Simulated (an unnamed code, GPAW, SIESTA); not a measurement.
# One calculation of YN, 4 ways

```
Y N
1.0
     0.00000    2.43850    2.43850
     2.43850    0.00000    2.43850
     2.43850    2.43850    0.00000
Y N
1 1
Direct
  0.00000 0.00000 0.00000
  0.50000 0.50000 0.50000
```

Alike in all runs: task band structure; functional PBEsol; k mesh 9 × 9 × 9; occupations fermi-dirac, width 0.05 eV; no spin polarisation; no spin-orbit coupling. Pressure is positive in compression and, in plane waves, holds the error of the finite cutoff, which the unnamed code's Pulay term estimates and takes out.

| program and potentials | plane-wave cutoff (eV) | notes | pressure (GPa) |
| --- | --- | --- | --- |
| unnamed code, PAW datasets made for the crystal | 280 | - | -2.08 |
| SIESTA, files PseudoDojo sr-pbesol-0.4.1-standard, DZP (energy shift 0.003 Ry; two zetas on semicore shells) | - | atomic basis | -0.43 |
| unnamed code, all-electron LAPW, scalar-relativistic | - | - | -2.08 |
| GPAW, PAW data sets generated for this functional | 800 | - | -3.22 |

The pressure spans -3.22 (GPAW, PAW data sets generated for this functional) to -0.43 GPa (SIESTA, files PseudoDojo sr-pbesol-0.4.1-standard, DZP (energy shift 0.003 Ry; two zetas on semicore shells)), with all-electron results at -2.08. Rows in atomic bases carry the error of their basis and grid, which can be large.

Differences between rows come from potentials, basis sets and numerical settings, since the functional is the same but for its coding. Runs on potential files found faulty are left out.

Wall time of the runs with 2 atoms in the input: PBEsol band structure in the unnamed code (2 runs), 10 to 11 s each. They ran on one thread of various AMD EPYC, Arm Neoverse and Intel Xeon processors. Each time covers all that its run computed. The hosts were shared, and the unnamed code was a development build.
